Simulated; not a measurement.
## CsI: input, output and frames of a trajectory

All numbers below come from an electronic-structure code, DFT PBE, scalar-relativistic, plane waves, PAW. Cutoff 420 eV, Γ-centred 1×1×1 k-points, Fermi–Dirac smearing of 0.039 eV. The mesh is coarse. No spin polarisation.

16 atoms, starting at 1.01 times the perfect crystal's volume (space group Pm-3m, the cell as given, not relaxed at this level); Nosé–Hoover thermostat at 450 K, fixed cell; 96 steps of 1.5 fs. The run is short and not equilibrated.

Self-consistency was reached.

Command:
```bash
dft run input.yaml --threads 4 --pin off --max-ram 5120MiB --backend cpu --events-out ev --progress --plain --runs-dir out
```

Input:
```yaml
crystal:
  lattice:
    - [0.0, 0.0, 9.1637437445]
    - [9.1637437445, 0.0, 0.0]
    - [0.0, 9.1637437445, 0.0]
  atoms:
    - { symbol: Cs, position: [0.0, 0.0, 0.0] }
    - { symbol: Cs, position: [0.5, 0.0, 0.0] }
    - { symbol: Cs, position: [0.0, 0.0, 0.5] }
    - { symbol: Cs, position: [0.5, 0.0, 0.5] }
    - { symbol: Cs, position: [0.0, 0.5, 0.0] }
    - { symbol: Cs, position: [0.5, 0.5, 0.0] }
    - { symbol: Cs, position: [0.0, 0.5, 0.5] }
    - { symbol: Cs, position: [0.5, 0.5, 0.5] }
    - { symbol: I, position: [0.25, 0.25, 0.25] }
    - { symbol: I, position: [0.75, 0.25, 0.25] }
    - { symbol: I, position: [0.25, 0.25, 0.75] }
    - { symbol: I, position: [0.75, 0.25, 0.75] }
    - { symbol: I, position: [0.25, 0.75, 0.25] }
    - { symbol: I, position: [0.75, 0.75, 0.25] }
    - { symbol: I, position: [0.25, 0.75, 0.75] }
    - { symbol: I, position: [0.75, 0.75, 0.75] }
basis:
  ecutwfc: 420
kpoints:
  mp_grid: { grid: [1, 1, 1], shift: [0.0, 0.0, 0.0] }
hamiltonian:
  xc: pbe
scf:
  occupations: { method: fermi_dirac, width: 0.0388 }
  lower_state_search: "off"
  convergence: { dr2_threshold: 1.0e-07 }
output:
  forces: true
  stress: true
md:
  timestep: 1.5
  n_steps: 96
  ensemble: nvt_nose_hoover
  temperature: 450.0
  initial_velocities: maxwell_boltzmann
  seed: 51666
```

Output (its end):
```
...
SCF converged after 5 iterations
Free energy (F): -105491.541607 eV
Harris-Foulkes:  -105491.541607 eV  (|F-HF|=4.48e-9)
Internal energy: -105491.541607 eV  (E = F + TS)
E sigma→0 (E₀):  -105491.541607 eV
Fermi energy:    5.985936 eV
--- Per-component energies (eV) ---
  E_band       = -3474.877792
  E_kinetic    = 2663.335905
  E_local      = -19964.916823  (includes V_loc(G=0)·N_el)
  E_nonlocal   = -477.835367
  E_hartree    = 9934.924667
  E_xc         = -2427.162771
  E_vxc        = -2051.290248  (∫ρ·V_xc dr)
  E_paw        = -79072.756670  (= ΣΔE_a)
  E_vpaw       = -3514.019710  (= ΣTr[D̂ρ^β])
  E_aug_tail   = -0.000071  (compensation charges beyond the density's cutoff)
  E_ewald      = -16147.130477
  E_smearing   = -0.000000  (= −TS)
  E_closure    = 0.000000  (closes the sum)
  Σ components = -105491.541607   (vs F -105491.541607, Δ=0.00e0)
--- Forces (eV/Å), atoms counted from 1 ---
  atom   1  Cs    -0.36487598     0.18879034    -0.05711384
  atom   2  Cs    -0.27039535    -0.06579783    -0.01565358
  atom   3  Cs    -0.59440049     0.24205112    -0.09585519
  atom   4  Cs    -0.54308163    -0.22514489    -0.31778216
  atom   5  Cs     0.40868203     0.45224025    -0.53309833
  atom   6  Cs     0.00688222     0.22758717    -0.02920056
  atom   7  Cs     0.33874071    -0.26297548     0.06324582
  atom   8  Cs     0.36022539    -0.03241823    -0.13035507
  atom   9  I      0.16462006    -0.30357205     0.06389185
  atom  10  I      0.33076371    -0.33007104     0.09741570
  atom  11  I     -0.32322886    -0.27924599     0.31338776
  atom  12  I      0.22180206     0.42550654     0.34738159
  atom  13  I      0.05276225     0.12080991     0.01485609
  atom  14  I     -0.04353491     0.00537592     0.03857722
  atom  15  I      0.19942304    -0.15617181    -0.13211990
  atom  16  I      0.05564078    -0.00690657     0.37245172
  max |Σ_I F_I| component: 5.74e-5 eV/Å
--- Stress (GPa, compression-positive) ---
        2.054430       0.040221       0.168557
        0.040221       2.075521      -0.051821
        0.168557      -0.051821       2.080813
  P = ⅓ Tr σ = 2.0703 GPa (20.703 kbar)
--- MD trajectory: 96 steps, t = 0.0 → 144.0 fs ---
  final state: T = 173.3 K   F+E_penalty+E_count = -105491.54160709 eV   E_kin = 0.336039 eV
  conserved energy: peak-to-peak 5.440e-5 eV (3.400e-6 eV/atom) over 144.0 fs
```

Frames along the run (Å, eV/Å; dE is the potential energy from the first frame):

```xyz
16
Lattice="0.000 0.000 9.164 9.164 0.000 0.000 0.000 9.164 0.000" Properties=species:S:1:pos:R:3:forces:R:3 pbc="T T T" time_fs=0.00 dE_eV=0.0000 T_K=450
Cs    0.000    0.000    0.000    0.000    0.000    0.000
Cs    0.000    0.000    4.582    0.000    0.000    0.000
Cs    0.000    4.582    0.000    0.000    0.000    0.000
Cs    0.000    4.582    4.582    0.000    0.000    0.000
Cs    4.582    0.000    0.000    0.000    0.000    0.000
Cs    4.582    0.000    4.582    0.000    0.000    0.000
Cs    4.582    4.582    0.000    0.000    0.000    0.000
Cs    4.582    4.582    4.582    0.000    0.000    0.000
I     2.291    2.291    2.291    0.000    0.000    0.000
I     2.291    2.291    6.873    0.000    0.000    0.000
I     2.291    6.873    2.291    0.000    0.000    0.000
I     2.291    6.873    6.873    0.000    0.000    0.000
I     6.873    2.291    2.291    0.000    0.000    0.000
I     6.873    2.291    6.873    0.000    0.000    0.000
I     6.873    6.873    2.291    0.000    0.000    0.000
I     6.873    6.873    6.873    0.000    0.000    0.000
16
Lattice="0.000 0.000 9.164 9.164 0.000 0.000 0.000 9.164 0.000" Properties=species:S:1:pos:R:3:forces:R:3 pbc="T T T" time_fs=10.50 dE_eV=0.0081 T_K=446
Cs    0.028   -0.021   -0.001   -0.044    0.017   -0.002
Cs    0.023    0.017    4.576   -0.034    0.005   -0.002
Cs    0.026    4.570    0.003   -0.055    0.001    0.009
Cs    0.024    4.601    4.600   -0.052   -0.017   -0.024
Cs    4.572   -0.032    0.027    0.033    0.045   -0.027
Cs    4.586   -0.015    4.591    0.017    0.023    0.005
Cs    4.559    4.602   -0.007    0.048   -0.032    0.006
Cs    4.560    4.573    4.594    0.046   -0.011   -0.016
I     2.276    2.325    2.294    0.005   -0.018   -0.007
I     2.268    2.312    6.871    0.031   -0.039    0.015
I     2.312    6.895    2.284   -0.013    0.000    0.000
I     2.279    6.852    6.852    0.004    0.028    0.018
I     6.851    2.275    2.284    0.004    0.005   -0.007
I     6.882    2.290    6.868   -0.010   -0.005    0.013
I     6.870    6.876    2.298    0.019   -0.015   -0.014
I     6.864    6.866    6.846    0.002    0.013    0.031
16
Lattice="0.000 0.000 9.164 9.164 0.000 0.000 0.000 9.164 0.000" Properties=species:S:1:pos:R:3:forces:R:3 pbc="T T T" time_fs=22.50 dE_eV=0.0372 T_K=431
Cs    0.059   -0.046   -0.003   -0.095    0.037   -0.005
Cs    0.048    0.035    4.570   -0.073    0.009   -0.004
Cs    0.056    4.556    0.007   -0.119    0.006    0.019
Cs    0.052    4.622    4.619   -0.115   -0.036   -0.053
Cs    4.561   -0.069    0.057    0.076    0.098   -0.060
Cs    4.592   -0.031    4.602    0.036    0.049    0.012
Cs    4.533    4.626   -0.015    0.103   -0.068    0.014
Cs    4.536    4.562    4.608    0.099   -0.024   -0.035
I     2.259    2.363    2.298    0.012   -0.040   -0.013
I     2.241    2.335    6.868    0.066   -0.083    0.032
I     2.335    6.921    2.275   -0.033   -0.008    0.008
I     2.265    6.829    6.828    0.012    0.067    0.044
I     6.826    2.256    2.276    0.005    0.008   -0.016
I     6.892    2.289    6.864   -0.018   -0.008    0.024
I     6.868    6.880    2.307    0.041   -0.031   -0.030
I     6.853    6.858    6.815    0.002    0.026    0.065
16
Lattice="0.000 0.000 9.164 9.164 0.000 0.000 0.000 9.164 0.000" Properties=species:S:1:pos:R:3:forces:R:3 pbc="T T T" time_fs=33.00 dE_eV=0.0796 T_K=410
Cs    0.086   -0.067   -0.004   -0.137    0.055   -0.009
Cs    0.070    0.052    4.565   -0.106    0.012   -0.006
Cs    0.081    4.543    0.011   -0.175    0.014    0.026
Cs    0.075    4.640    4.636   -0.173   -0.054   -0.083
Cs    4.552   -0.100    0.083    0.120    0.146   -0.094
Cs    4.597   -0.045    4.611    0.053    0.071    0.018
Cs    4.512    4.645   -0.021    0.148   -0.099    0.019
Cs    4.516    4.552    4.619    0.145   -0.035   -0.051
I     2.244    2.396    2.302    0.019   -0.061   -0.017
I     2.219    2.354    6.867    0.097   -0.122    0.045
I     2.355    6.943    2.268   -0.057   -0.022    0.023
I     2.254    6.810    6.807    0.023    0.107    0.071
I     6.804    2.240    2.269    0.004    0.008   -0.024
I     6.901    2.288    6.860   -0.023   -0.010    0.031
I     6.866    6.883    2.314    0.061   -0.045   -0.044
I     6.844    6.851    6.788    0.002    0.036    0.095
16
Lattice="0.000 0.000 9.164 9.164 0.000 0.000 0.000 9.164 0.000" Properties=species:S:1:pos:R:3:forces:R:3 pbc="T T T" time_fs=45.00 dE_eV=0.1463 T_K=377
Cs    0.115   -0.090   -0.006   -0.184    0.075   -0.015
Cs    0.093    0.071    4.559   -0.141    0.014   -0.008
Cs    0.108    4.530    0.016   -0.240    0.027    0.032
Cs    0.099    4.661    4.655   -0.242   -0.077   -0.122
Cs    4.542   -0.134    0.112    0.175    0.206   -0.139
Cs    4.603   -0.060    4.622    0.071    0.095    0.024
Cs    4.488    4.667   -0.029    0.198   -0.133    0.025
Cs    4.494    4.541    4.632    0.196   -0.046   -0.069
I     2.227    2.433    2.305    0.029   -0.086   -0.020
I     2.194    2.375    6.865    0.132   -0.166    0.059
I     2.378    6.968    2.260   -0.093   -0.048    0.051
I     2.240    6.788    6.785    0.041    0.159    0.107
I     6.779    2.222    2.260    0.002    0.008   -0.033
I     6.912    2.287    6.855   -0.028   -0.011    0.037
I     6.865    6.887    2.321    0.083   -0.061   -0.059
I     6.834    6.844    6.759    0.001    0.044    0.127
16
Lattice="0.000 0.000 9.164 9.164 0.000 0.000 0.000 9.164 0.000" Properties=species:S:1:pos:R:3:forces:R:3 pbc="T T T" time_fs=55.50 dE_eV=0.2184 T_K=342
Cs    0.139   -0.110   -0.008   -0.222    0.092   -0.021
Cs    0.113    0.088    4.553   -0.170    0.013   -0.009
Cs    0.129    4.518    0.020   -0.296    0.043    0.034
Cs    0.119    4.678    4.670   -0.305   -0.099   -0.160
Cs    4.536   -0.162    0.136    0.227    0.261   -0.185
Cs    4.609   -0.073    4.631    0.083    0.115    0.029
Cs    4.470    4.685   -0.035    0.237   -0.161    0.029
Cs    4.476    4.530    4.643    0.239   -0.054   -0.084
I     2.213    2.465    2.308    0.040   -0.110   -0.018
I     2.174    2.392    6.865    0.163   -0.204    0.069
I     2.397    6.990    2.254   -0.130   -0.079    0.084
I     2.229    6.771    6.766    0.062    0.210    0.144
I     6.757    2.206    2.253   -0.001    0.008   -0.039
I     6.920    2.286    6.852   -0.030   -0.010    0.040
I     6.864    6.889    2.328    0.102   -0.074   -0.071
I     6.825    6.838    6.735    0.001    0.049    0.155
16
Lattice="0.000 0.000 9.164 9.164 0.000 0.000 0.000 9.164 0.000" Properties=species:S:1:pos:R:3:forces:R:3 pbc="T T T" time_fs=66.00 dE_eV=0.3004 T_K=305
Cs    0.161   -0.129   -0.009   -0.258    0.109   -0.027
Cs    0.131    0.105    4.547   -0.195    0.012   -0.010
Cs    0.149    4.506    0.024   -0.351    0.064    0.033
Cs    0.136    4.695    4.684   -0.368   -0.124   -0.200
Cs    4.531   -0.189    0.159    0.283    0.318   -0.236
Cs    4.616   -0.084    4.641    0.093    0.134    0.032
Cs    4.453    4.701   -0.041    0.272   -0.187    0.033
Cs    4.461    4.520    4.653    0.278   -0.061   -0.097
I     2.199    2.496    2.311    0.053   -0.135   -0.014
I     2.154    2.408    6.864    0.193   -0.240    0.078
I     2.415    7.011    2.248   -0.172   -0.116    0.124
I     2.218    6.755    6.748    0.087    0.263    0.185
I     6.735    2.190    2.245   -0.004    0.008   -0.043
I     6.928    2.285    6.849   -0.032   -0.009    0.042
I     6.865    6.890    2.333    0.120   -0.087   -0.082
I     6.815    6.832    6.711    0.001    0.051    0.182
16
Lattice="0.000 0.000 9.164 9.164 0.000 0.000 0.000 9.164 0.000" Properties=species:S:1:pos:R:3:forces:R:3 pbc="T T T" time_fs=78.00 dE_eV=0.4011 T_K=260
Cs    0.184   -0.150   -0.012   -0.294    0.127   -0.036
Cs    0.150    0.125    4.541   -0.221    0.007   -0.011
Cs    0.167    4.493    0.030   -0.411    0.091    0.028
Cs    0.152    4.712    4.699   -0.438   -0.154   -0.248
Cs    4.528   -0.216    0.183    0.346    0.382   -0.300
Cs    4.625   -0.096    4.653    0.098    0.155    0.034
Cs    4.436    4.719   -0.048    0.307   -0.213    0.037
Cs    4.445    4.506    4.663    0.317   -0.067   -0.111
I     2.183    2.530    2.314    0.070   -0.165   -0.006
I     2.134    2.423    6.865    0.226   -0.278    0.086
I     2.434    7.034    2.242   -0.224   -0.164    0.177
I     2.206    6.740    6.729    0.121    0.324    0.233
I     6.710    2.172    2.235   -0.007    0.011   -0.045
I     6.938    2.283    6.845   -0.033   -0.007    0.042
I     6.866    6.891    2.339    0.140   -0.101   -0.094
I     6.805    6.826    6.686    0.003    0.051    0.213
16
Lattice="0.000 0.000 9.164 9.164 0.000 0.000 0.000 9.164 0.000" Properties=species:S:1:pos:R:3:forces:R:3 pbc="T T T" time_fs=88.50 dE_eV=0.4895 T_K=223
Cs    0.202   -0.168   -0.014   -0.321    0.142   -0.043
Cs    0.166    0.143    4.535   -0.240    0.001   -0.012
Cs    0.181    4.483    0.035   -0.460    0.117    0.018
Cs    0.163    4.727    4.709   -0.493   -0.180   -0.287
Cs    4.529   -0.237    0.202    0.398    0.434   -0.357
Cs    4.633   -0.106    4.664    0.098    0.171    0.033
Cs    4.424    4.732   -0.054    0.331   -0.232    0.040
Cs    4.434    4.494    4.672    0.346   -0.069   -0.121
I     2.170    2.560    2.317    0.087   -0.191    0.005
I     2.118    2.434    6.866    0.252   -0.306    0.091
I     2.449    7.053    2.239   -0.269   -0.207    0.226
I     2.197    6.729    6.714    0.151    0.375    0.275
I     6.687    2.156    2.226   -0.007    0.016   -0.045
I     6.946    2.282    6.843   -0.034   -0.005    0.042
I     6.869    6.891    2.343    0.155   -0.113   -0.103
I     6.796    6.822    6.666    0.007    0.048    0.239
16
Lattice="0.000 0.000 9.164 9.164 0.000 0.000 0.000 9.164 0.000" Properties=species:S:1:pos:R:3:forces:R:3 pbc="T T T" time_fs=99.00 dE_eV=0.5717 T_K=191
Cs    0.218   -0.185   -0.017   -0.343    0.155   -0.049
Cs    0.179    0.161    4.528   -0.254   -0.007   -0.012
Cs    0.190    4.473    0.040   -0.504    0.145    0.003
Cs    0.170    4.740    4.718   -0.540   -0.205   -0.321
Cs    4.532   -0.254    0.218    0.442    0.478   -0.412
Cs    4.643   -0.114    4.675    0.093    0.186    0.029
Cs    4.414    4.744   -0.059    0.348   -0.248    0.043
Cs    4.426    4.481    4.679    0.367   -0.069   -0.129
I     2.157    2.588    2.320    0.104   -0.218    0.017
I     2.104    2.443    6.869    0.276   -0.328    0.095
I     2.462    7.071    2.238   -0.310   -0.246    0.271
I     2.189    6.721    6.702    0.180    0.418    0.312
I     6.664    2.139    2.216   -0.005    0.025   -0.042
I     6.954    2.280    6.841   -0.035   -0.003    0.042
I     6.873    6.890    2.346    0.170   -0.124   -0.111
I     6.786    6.817    6.647    0.012    0.042    0.265
16
Lattice="0.000 0.000 9.164 9.164 0.000 0.000 0.000 9.164 0.000" Properties=species:S:1:pos:R:3:forces:R:3 pbc="T T T" time_fs=111.00 dE_eV=0.6499 T_K=164
Cs    0.234   -0.203   -0.021   -0.362    0.168   -0.056
Cs    0.193    0.182    4.521   -0.266   -0.019   -0.013
Cs    0.197    4.463    0.046   -0.546    0.177   -0.018
Cs    0.172    4.754    4.724   -0.576   -0.226   -0.347
Cs    4.541   -0.271    0.233    0.475    0.510   -0.467
Cs    4.655   -0.122    4.689    0.081    0.201    0.020
Cs    4.405    4.756   -0.065    0.360   -0.260    0.047
Cs    4.420    4.465    4.687    0.381   -0.065   -0.134
I     2.142    2.619    2.323    0.124   -0.247    0.033
I     2.090    2.450    6.872    0.298   -0.344    0.097
I     2.474    7.089    2.239   -0.344   -0.281    0.312
I     2.181    6.717    6.690    0.208    0.452    0.345
I     6.637    2.120    2.204    0.001    0.039   -0.035
I     6.963    2.279    6.839   -0.037    0.000    0.041
I     6.880    6.887    2.349    0.183   -0.136   -0.119
I     6.775    6.812    6.628    0.020    0.032    0.294
16
Lattice="0.000 0.000 9.164 9.164 0.000 0.000 0.000 9.164 0.000" Properties=species:S:1:pos:R:3:forces:R:3 pbc="T T T" time_fs=121.50 dE_eV=0.6981 T_K=153
Cs    0.244   -0.219   -0.025   -0.370    0.177   -0.059
Cs    0.203    0.202    4.514   -0.272   -0.031   -0.014
Cs    0.198    4.455    0.052   -0.574    0.203   -0.041
Cs    0.170    4.765    4.728   -0.589   -0.237   -0.355
Cs    4.554   -0.281    0.243    0.482    0.518   -0.503
Cs    4.667   -0.128    4.701    0.063    0.212    0.008
Cs    4.401    4.764   -0.071    0.362   -0.266    0.051
Cs    4.418    4.450    4.693    0.385   -0.058   -0.136
I     2.131    2.645    2.327    0.140   -0.269    0.046
I     2.081    2.453    6.876    0.314   -0.349    0.098
I     2.482    7.103    2.243   -0.358   -0.298    0.333
I     2.176    6.716    6.683    0.224    0.464    0.361
I     6.612    2.103    2.193    0.011    0.058   -0.025
I     6.970    2.277    6.837   -0.038    0.002    0.040
I     6.888    6.884    2.351    0.192   -0.145   -0.124
I     6.765    6.808    6.613    0.029    0.022    0.320
16
Lattice="0.000 0.000 9.164 9.164 0.000 0.000 0.000 9.164 0.000" Properties=species:S:1:pos:R:3:forces:R:3 pbc="T T T" time_fs=133.50 dE_eV=0.7248 T_K=156
Cs    0.254   -0.235   -0.030   -0.372    0.184   -0.060
Cs    0.212    0.225    4.506   -0.274   -0.049   -0.015
Cs    0.193    4.448    0.058   -0.592    0.227   -0.070
Cs    0.161    4.775    4.728   -0.577   -0.237   -0.345
Cs    4.573   -0.288    0.249    0.458    0.497   -0.527
Cs    4.682   -0.132    4.717    0.036    0.222   -0.010
Cs    4.399    4.771   -0.076    0.354   -0.267    0.057
Cs    4.419    4.431    4.699    0.377   -0.046   -0.134
I     2.118    2.673    2.331    0.155   -0.291    0.058
I     2.072    2.453    6.882    0.325   -0.344    0.098
I     2.487    7.117    2.251   -0.351   -0.298    0.334
I     2.173    6.721    6.678    0.230    0.455    0.362
I     6.582    2.083    2.180    0.030    0.087   -0.007
I     6.979    2.275    6.836   -0.041    0.004    0.039
I     6.899    6.878    2.351    0.199   -0.152   -0.129
I     6.754    6.803    6.598    0.042    0.007    0.349
16
Lattice="0.000 0.000 9.164 9.164 0.000 0.000 0.000 9.164 0.000" Properties=species:S:1:pos:R:3:forces:R:3 pbc="T T T" time_fs=144.00 dE_eV=0.7223 T_K=173
Cs    0.259   -0.249   -0.035   -0.365    0.189   -0.057
Cs    0.218    0.245    4.498   -0.270   -0.066   -0.016
Cs    0.184    4.443    0.064   -0.594    0.242   -0.096
Cs    0.148    4.783    4.725   -0.543   -0.225   -0.318
Cs    4.595   -0.291    0.251    0.409    0.452   -0.533
Cs    4.696   -0.134    4.731    0.007    0.228   -0.029
Cs    4.401    4.776   -0.081    0.339   -0.263    0.063
Cs    4.423    4.413    4.703    0.360   -0.032   -0.130
I     2.108    2.697    2.336    0.165   -0.304    0.064
I     2.067    2.450    6.888    0.331   -0.330    0.097
I     2.489    7.127    2.261   -0.323   -0.279    0.313
I     2.171    6.729    6.677    0.222    0.426    0.347
I     6.554    2.066    2.167    0.053    0.121    0.015
I     6.987    2.273    6.835   -0.044    0.005    0.039
I     6.911    6.871    2.350    0.199   -0.156   -0.132
I     6.743    6.799    6.588    0.056   -0.007    0.372
```

Wall times with 16 atoms in the input: PBE single point, 1.4 s; PBE dynamics run, 66 s. They ran on 4 threads (processor not recorded). The times give a sense of scale, and aren't a controlled comparison. The program was a development build.
